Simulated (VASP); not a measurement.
A calculation with VASP 6.6.1 of SrCrO3 (native input, structure from a POSCAR):

Contents of INCAR:

```
PREC = Accurate
ENCUT = 520
EDIFF = 1E-7
ISMEAR = 0
SIGMA = 0.02
LREAL = F
LASPH = T
NELM = 150
ALGO = Normal
ISIF = 2
LWAVE = F
LCHARG = F
ISPIN = 2
MAGMOM = 0 3 0 0 0
LORBIT = 11
LMAXMIX = 4
GGA = PE
NBANDS = 32
```

The input KPOINTS:

```
Automatic mesh
0
Gamma
  7 7 7
```

File POSCAR:

```
SrCrO3
1.0
    3.8932040000      0.0000000000      0.0000000000
    0.0000000000      3.8932040000      0.0000000000
    0.0000000000      0.0000000000      3.8932040000
Sr Cr O
1 1 3
Direct
    0.5000000000      0.5000000000      0.5000000000
    0.0000000000      0.0000000000      0.0000000000
    0.0000000000      0.0000000000      0.5000000000
    0.0000000000      0.5000000000      0.0000000000
    0.5000000000      0.0000000000      0.0000000000
```

Potentials or basis: VASP PAW PBE potentials, release 54 (Sr_sv, Cr_pv, O).

The run is started by

```sh
$ cat potpaw_PBE.54/Sr_sv/POTCAR potpaw_PBE.54/Cr_pv/POTCAR potpaw_PBE.54/O/POTCAR > POTCAR
$ mpirun -np 1 vasp_std > vasp.out
```

The cell comes from a database or a generator and needn't be the stable form of this composition.

Write the same calculation in another form: ASE script, Cartesian positions.

As run:

Contents of run.py:

```python
from ase.calculators.vasp import Vasp
from ase.dft.bandgap import bandgap
from ase.io import read

atoms = read('SrCrO3.xyz')
atoms.set_initial_magnetic_moments([0.0, 3.0, 0.0, 0.0, 0.0])
calc = Vasp(
    directory='calc',
    xc='pbe',
    pp='PBE',
    setups='recommended',
    pp_version='54',
    prec='Accurate',
    encut=520,
    ediff=1e-07,
    ismear=0,
    sigma=0.02,
    lreal=False,
    lasph=True,
    nelm=100,
    algo='Normal',
    isif=2,
    lwave=False,
    lcharg=True,
    ispin=2,
    lorbit=11,
    lmaxmix=4,
    lelf=True,
    lvhar=True,
    kpts=[7, 7, 7],
    gamma=True,
)
atoms.calc = calc

print('energy (eV):', atoms.get_potential_energy())
print('free energy (eV):', atoms.get_potential_energy(force_consistent=True))
print('forces (eV/A):')
print(atoms.get_forces())
print('stress (eV/A^3, Voigt):', atoms.get_stress())
print('Fermi level (eV):', calc.get_fermi_level())
print('moment (muB):', atoms.get_magnetic_moment())
print('site moments (muB):', atoms.get_magnetic_moments())
gap, top, bottom = bandgap(calc)
print('band gap (eV):', gap, 'from (spin, k, band)', top, 'to', bottom)
```

SrCrO3.xyz

```xyz
5
Lattice="3.8932040000 0.0000000000 0.0000000000 0.0000000000 3.8932040000 0.0000000000 0.0000000000 0.0000000000 3.8932040000" Properties=species:S:1:pos:R:3 pbc="T T T"
Sr     1.9466020000      1.9466020000      1.9466020000
Cr     0.0000000000      0.0000000000      0.0000000000
O      0.0000000000      0.0000000000      1.9466020000
O      0.0000000000      1.9466020000      0.0000000000
O      1.9466020000      0.0000000000      0.0000000000
```

Potentials or basis: VASP PAW PBE potentials, release 54 (Sr_sv, Cr_pv, O).

The run is started by

```sh
$ python run.py
```

Both were run:

|  | native input, structure from a POSCAR | ASE script, Cartesian positions |
| --- | --- | --- |
| Pressure | -5.5 GPa | -5.5 GPa |
| Band gap on the k mesh | none (metal or under the smearing width) | none (metal or under the smearing width) |
| Net moment | 2.00 μB per cell | 2.00 μB per cell |
| Site moments | Sr +0.00; Cr +1.89; O +0.01 μB | Sr +0.00; Cr +1.89; O +0.01 μB |
| Valence electrons inside the program's atomic spheres | Sr 7.99; Cr 10.71; O 5.01 | Sr 7.99; Cr 10.71; O 5.01 |

Keys that steer only the numerical path or the files written may differ.

Caveat: a cell with one magnetic atom can't hold antiferromagnetic order, which such compounds often take; semilocal functionals often make such compounds metallic where correlation or magnetic order opens a gap, which also shifts bond lengths.

Of two timed runs behind this (PBE single point; inputs of 5 atoms), the shorter took 55 s of wall time and the longer 61 s, on one MPI rank of Intel Xeon 6975P-C (Granite Rapids). The hosts were shared with other jobs.
